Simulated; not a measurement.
Crystal: NbRu.

```
CELL_PARAMETERS angstrom
3.00000 0.00000 0.00000
0.00000 3.00000 0.00000
0.00000 0.00000 3.38000
ATOMIC_POSITIONS crystal
Ru 0.50000 0.50000 0.50000
Nb 0.00000 0.00000 0.00000
```

* Program: an electronic-structure code
* Task: relaxation of cell and atoms
* Functional: BLYP
* Potentials or basis: built-in PAW
* Cutoff: 420 eV (not typed: the program's choice for these potentials)
* k mesh: 9 × 9 × 8
* Occupations: fermi-dirac, width 0.05 eV
* Spin: no spin polarisation

At the start: volume 15.21 Å³/atom.

Problem. Where does the relaxation end?

Solution. It ends after 6 steps and the volume is 16.65 Å³/atom (+9.4 %); space group P4/mmm (No. 123, to 0.05 Å).

Step by step:
```tsv
step	energy change (eV)	largest force (eV/Å)	volume (Å³)
1	0.0000	0.0000	30.42
2	-0.1422	0.0000	34.91
3	-0.1897	0.0000	33.52
4	-0.1908	0.0000	33.27
5	-0.1908	0.0000	33.29
6	-0.1917	0.0000	33.29
```

Final structure:
```
Ru Nb
1.0
     3.10467    0.00000    0.00000
     0.00000    3.10467    0.00000
     0.00000    0.00000    3.45399
Ru Nb
1 1
Direct
  0.50000 0.50000 0.50000
  0.00000 0.00000 0.00000
```

Caveat: the plane-wave basis is chosen anew once the cell has moved, so the energies of steps on either side of that aren't comparable; the PAW data sets come from PBE, with cores solved anew for the run's functional, which leaves a small shift of forces and pressure.

Cost: the BLYP cell relaxation behind this (2 atoms in its input) took 17 s on 2 threads of Intel Xeon at 2.5 GHz (Skylake/Cascade Lake), with a peak memory of 0.39 GiB. Launch command: `dft run input.yaml --threads 2 --pin off --max-ram 5632MiB --backend cpu --events-out ev --progress --plain --runs-dir out`. The host was shared, so the time is rough. The program was a development build.
